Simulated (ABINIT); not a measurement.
TiSi:

```
Ti Si
1.0
     3.79895    0.00000    0.00000
     0.00000    1.80670    2.13948
     0.00000   -1.80670    2.13948
Ti Si
1 1
Cartesian
  0.0000 0.0000 0.1919
  1.8995 0.0000 2.3819
```

The cell comes from a database or a generator and needn't be the stable form of this composition.

| Property | Result |
| --- | --- |
| Program | ABINIT 10.8.3 (patched build) |
| Task | single point |
| Functional | PBE |
| Potentials or basis | JTH PAW PBE v2.0 |
| Cutoff | 408 eV |
| k mesh | 7 × 10 × 10 |
| Occupations | fermi-dirac, width 0.05 eV |
| Spin | no spin polarisation |

On this cell: pressure 0.1 GPa; largest force 0.044 eV/Å; band gap on the k mesh none (metal or under the smearing width).

The same run follows on a disturbed copy (atoms moved at random, drawn with an rms of 0.05 Å):

```
CELL_PARAMETERS angstrom
3.79895 0.00000 0.00000
0.00000 1.80670 2.13948
0.00000 -1.80670 2.13948
ATOMIC_POSITIONS crystal
Ti 0.00184 0.04529 0.05944
Si 0.50296 0.55585 0.56563
```

**Question.** What changes?

**Answer.** The energy (extrapolated to zero smearing) moves by -0.1 meV/atom; pressure 0.1 GPa; largest force 0.069 eV/Å; band gap on the k mesh none (metal or under the smearing width).

Forces in eV/Å, atoms in the order of the input:
```
Ti   0.036  0.050  0.031
Si  -0.036 -0.050 -0.031
```

Stress tensor (GPa, compression positive):
```
 0.73  0.01  0.01
 0.01  0.44  0.00
 0.01  0.00 -0.93
```

Of two timed runs behind this (PBE single point; inputs of 2 atoms), the shorter took 57 s of wall time and the longer 2.7 min, on one thread of Arm Neoverse V2. Launch command: `abinit run.abi > log 2>&1`. The hosts were shared with other jobs.
